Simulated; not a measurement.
The system is EuMg2Sb2.

```xyz
5
Lattice="4.6950 0.0000 0.0000 -2.3475 4.0660 0.0000 0.0000 0.0000 7.7240" Properties=species:S:1:pos:R:3 pbc="T T T"
Eu    0.0000    0.0000    0.0000
Sb    0.0000    2.7107    1.9534
Sb    2.3475    1.3553    5.7706
Mg    2.3475    1.3553    2.8517
Mg    0.0000    2.7107    4.8723
```

| Item | Value |
| --- | --- |
| Program | unnamed code |
| Task | relaxation of cell and atoms |
| Functional | PBEsol |
| Dispersion | D3(BJ) |
| Potentials or basis | built-in PAW |
| Cutoff | 420 eV (not typed: the program's choice for these potentials) |
| k mesh | 7 × 7 × 4 |
| Occupations | fermi-dirac, width 0.05 eV |
| Spin | collinear spin, ferromagnetic start |
| Starting moments | [7.0, 0.0, 0.0, 0.0, 0.0] μB |

At the start: volume 29.49 Å³/atom.

Q: How do energy, volume and symmetry change on relaxing?

A: It ends after 6 steps and the volume is 26.96 Å³/atom (-8.6 %); space group P-3m1 (No. 164, to 0.05 Å); moment 7.00 μB per cell.

Step by step:
| step | energy change (eV) | largest force (eV/Å) | volume (Å³) |
| --- | --- | --- | --- |
| 1 | 0.0000 | 0.1809 | 147.45 |
| 2 | -0.1526 | 0.1390 | 133.27 |
| 3 | -0.1631 | 0.0553 | 134.91 |
| 4 | -0.1635 | 0.0162 | 134.92 |
| 5 | -0.1636 | 0.0002 | 134.81 |
| 6 | -0.1607 | 0.0003 | 134.81 |

Final structure:
```xyz
5
Lattice="4.6035 0.0000 0.0000 -2.3017 3.9867 0.0000 0.0000 0.0000 7.3452" Properties=species:S:1:pos:R:3 pbc="T T T"
Eu    0.0000    0.0000    0.0000
Sb    0.0000    2.6578    1.7893
Sb    2.3017    1.3289    5.5560
Mg    2.3017    1.3289    2.6906
Mg    0.0000    2.6578    4.6546
```

Caveat: the plane-wave basis is chosen anew once the cell has moved, so the energies of steps on either side of that aren't comparable; a cell with one magnetic atom can't hold antiferromagnetic order, which such compounds often take; without U or exact exchange the f levels are misplaced, which can close gaps and shift moments and volumes; the PAW data sets come from PBE, with cores solved anew for the run's functional, which leaves a small shift of forces and pressure.

Cost: the PBEsol+D3(BJ) cell relaxation behind this (5 atoms in its input) needed 55 s on 2 threads of Intel Xeon Platinum 8488C (Sapphire Rapids), with a peak memory of 0.69 GiB. Command: `dft run input.yaml --threads 2 --pin off --max-ram 5632MiB --backend cpu --events-out ev --progress --plain --runs-dir out`. The host was shared, and the program was a development build.
